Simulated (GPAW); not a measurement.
Write an ASE script for GPAW 26.7.0 that does the following.

```
Task                : relaxation of cell and atoms
Functional          : PBE
Dispersion          : D3
Potentials or basis : GPAW PAW data sets (gpaw-data 1.2.1)
Cutoff              : 600 eV
Basis               : pw
k mesh              : 7 × 7 × 4
Occupations         : fermi-dirac, width 0.05 eV
Spin                : no spin polarisation
Maxiter             : 150
Optimizer           : LBFGS
Fmax                : 0.02 eV/Å
Max steps           : 60
```

Crystal: TaS2.

```xyz
3
Lattice="3.3500 0.0000 0.0000 -1.6750 2.9012 0.0000 0.0000 0.0000 5.8600" Properties=species:S:1:pos:R:3 pbc="T T T"
Ta    0.0000    0.0000    0.0000
S     1.6750    0.9671    4.3950
S     0.0000    1.9341    1.4650
```

These files were run (other wordings do the same):

run.py

```python
from ase import Atoms
from ase.calculators.mixing import SumCalculator
from ase.filters import FrechetCellFilter
from ase.io import write
from ase.optimize import LBFGS
from dftd3.ase import DFTD3
from gpaw import GPAW, PW

atoms = Atoms(['Ta', 'S', 'S'],
              cell=[[3.35, 0.0, 0.0],
                    [-1.675, 2.9011851027, 0.0],
                    [0.0, 0.0, 5.86]],
              scaled_positions=[[0.0, 0.0, 0.0],
                                [0.6666666667, 0.3333333333, 0.75],
                                [0.3333333333, 0.6666666667, 0.25]],
              pbc=True)

calc = GPAW(mode=PW(600),
            xc='PBE',
            kpts={'size': (7, 7, 4), 'gamma': True},
            occupations={'name': 'fermi-dirac', 'width': 0.05},
            nbands=25,
            convergence={'density': 1e-05, 'energy': 1e-05},
            maxiter=150,
            txt='gpaw.txt')
atoms.calc = SumCalculator([calc, DFTD3(method='pbe', damping='d3zero')])
opt = LBFGS(FrechetCellFilter(atoms), trajectory='relax.traj', logfile='-')
done = opt.run(fmax=0.02, steps=60)
calc.write('gs.gpw')
write('result.traj', atoms)
print('Converged:', done)
print('Cell:', atoms.cell.cellpar().round(4))
print('Volume:', round(atoms.get_volume(), 4))
print(atoms.get_scaled_positions().round(5))
```

Potentials or basis: GPAW PAW data sets (gpaw-data 1.2.1), pw.

Launch:

```sh
$ OMP_NUM_THREADS=1 python run.py
```

Results of the run:

| Property | Result |
| --- | --- |
| Relaxed volume | 19.07 Å³/atom |
| Relaxed cell | a = 3.355 Å, b = 3.355 Å, c = 5.871 Å, α = 90.00°, β = 90.00°, γ = 120.00° |
| Space group after relaxing (to 0.05 Å) | P-3m1 (No. 164) |
| Energy gained by relaxing | 33.7 meV/atom |
| Ionic steps | 13 |
| Pressure after relaxing | 0.1 GPa |
| Largest force after relaxing | 0.018 eV/Å |
| Band gap on the k mesh | none (metal or under the smearing width) |
| Dispersion energy per atom | -0.256 eV |

Caveat: the real-space grid changes only in steps as the cell moves.

It took 3.6 min on 1 thread of Arm Neoverse V2, with other jobs on the host, peak memory 0.31 GiB.
